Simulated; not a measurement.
Crystal: MgS3.

```
S Mg
1.0
     4.23063    0.00000    0.00000
     0.00000    4.83045    0.00000
     0.00000    0.00000    3.66443
S Mg
3 1
Direct
  0.50000 0.50000 0.65472
  0.00000 0.00000 0.34525
  0.50000 0.00000 0.55686
  0.00000 0.50000 0.10984
```

The cell comes from a database or a generator and needn't be the stable form of this composition.

| Property | Result |
| --- | --- |
| Program | unnamed code |
| Task | relaxation of cell and atoms |
| Functional | PBEsol |
| Dispersion | D4 |
| Potentials or basis | built-in PAW |
| Cutoff | 420 eV (not typed: the program's choice for these potentials) |
| k mesh | 6 × 6 × 7 |
| Occupations | fermi-dirac, width 0.05 eV |
| Spin | no spin polarisation |

At the start: volume 18.72 Å³/atom.

**Question.** How do energy, volume and symmetry change on relaxing?

**Answer.** It ends after 7 steps and the volume is 17.77 Å³/atom (-5.1 %); space group Pmm2 (No. 25, to 0.05 Å).

The path:
```
step  energy change (eV)  largest force (eV/Å)  volume (Å³)
   1              0.0000                0.0589        74.89
   2             -0.0347                0.1399        71.00
   3             -0.0396                0.0355        71.08
   4             -0.0402                0.0311        71.08
   5             -0.0403                0.0220        71.07
   6             -0.0404                0.0041        71.08
   7             -0.0403                0.0040        71.08
```

Final structure:
```yaml
crystal:
  lattice:
    - [4.17778, 0.00000, 0.00000]
    - [0.00000, 4.76004, 0.00000]
    - [0.00000, 0.00000, 3.57455]
  atoms:
    - { symbol: S, position: [0.50000, 0.50000, 0.65434] }
    - { symbol: S, position: [0.00000, 0.00000, 0.34894] }
    - { symbol: S, position: [0.50000, 0.00000, 0.56470] }
    - { symbol: Mg, position: [0.00000, 0.50000, 0.09869] }
```

Caveat: the plane-wave basis is chosen anew once the cell has moved, so the energies of steps on either side of that aren't comparable; the PAW data sets come from PBE, with cores solved anew for the run's functional, which leaves a small shift of forces and pressure.

The PBEsol+D4 cell relaxation behind this (4 atoms in its input) took 30 s of wall time on 2 threads of Arm Neoverse V2, with a peak memory of 0.4 GiB. The command was `dft run input.yaml --threads 2 --pin off --max-ram 5632MiB --backend cpu --events-out ev --progress --plain --runs-dir out`. The host was shared, so the time is rough. The program was a development build.
